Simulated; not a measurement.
Ba₃W₂O₉: Field gradients at the nuclei

The cell is an entry of the Crystallography Open Database (COD), its atoms then relaxed with PBE in this cell.

Space group R-3c:H (No. 167); a = 10.1300, c = 13.9600 Å, γ = 120.00°.

```
site  Wyckoff  site symmetry       x       y       z
  Ba      18e             .2  0.3382  0.3333  0.5833
   W      12c             3.  0.0000  0.0000  0.6446
 O11      36f              1  0.5048  0.3346  0.4221
 O23      18e             .2  0.1467  0.0000  0.2500
```

One atom of each set is listed; the run and its k-mesh use a cell of 28 atoms with edges of 7.47, 7.47, 7.47 Å.

All values are calculated (DFT, PBE, plane waves and PAW, scalar-relativistic, 420 eV cutoff, Γ-centred 3×3×3 k-points, Fermi–Dirac smearing 0.02 eV), not measured.

V_zz is the principal component of the electric field gradient with the largest magnitude, η = (V_xx − V_yy)/V_zz and C_Q = eQV_zz/h.

137Ba: I = 3/2, Q = 236.0 mb; O-17: I = 5/2, Q = -25.58 mb. Quadrupole moments are those of Pyykkö's year-2017 table.

**Question.** Give the quadrupolar parameters of the distinct sites.

**Answer.** 

| site | atoms | first shell | V_zz (10²¹ V/m²) | η | C_Q (MHz) |
| --- | --- | --- | --- | --- | --- |
| Ba | 6 | 12 O at 2.81–3.01 Å | 2.14 | 0.77 | 12.2 |
| W | 4 | 6 O at 1.82–2.09 Å | 20.9 | 0.00 | – |
| O11 | 12 | 1 W at 1.82 Å; also 4 Ba at 2.81–2.98 Å | -2.24 | 0.13 | 1.39 |
| O23 | 6 | 2 W at 2.09 Å, angle 89°; also 4 Ba at 2.89–3.01 Å | -4.15 | 0.36 | 2.57 |

An axis of threefold or higher order runs through W, so V_zz lies along it and η is zero. At O23 V_zz stands upright on the plane of its two bonds (within 1°).

W has no stable isotope with a ground-state quadrupole moment in the table, so no C_Q is given.

Without spin–orbit coupling the gradients at and beside W can be off by some per cent, at some sites by more. The database positions were far from equilibrium, so the relaxed structure may not be the compound's real one.

The relaxation (7 steps) took 3.9 min of wall time (4 min of CPU time) and 0.87 GiB at its peak, on 1 thread of Arm Neoverse V1 (aarch64; 8 cores open to the job, memory cap 3.0 GiB, no GPU), a shared host with a load of 0.7 a core.
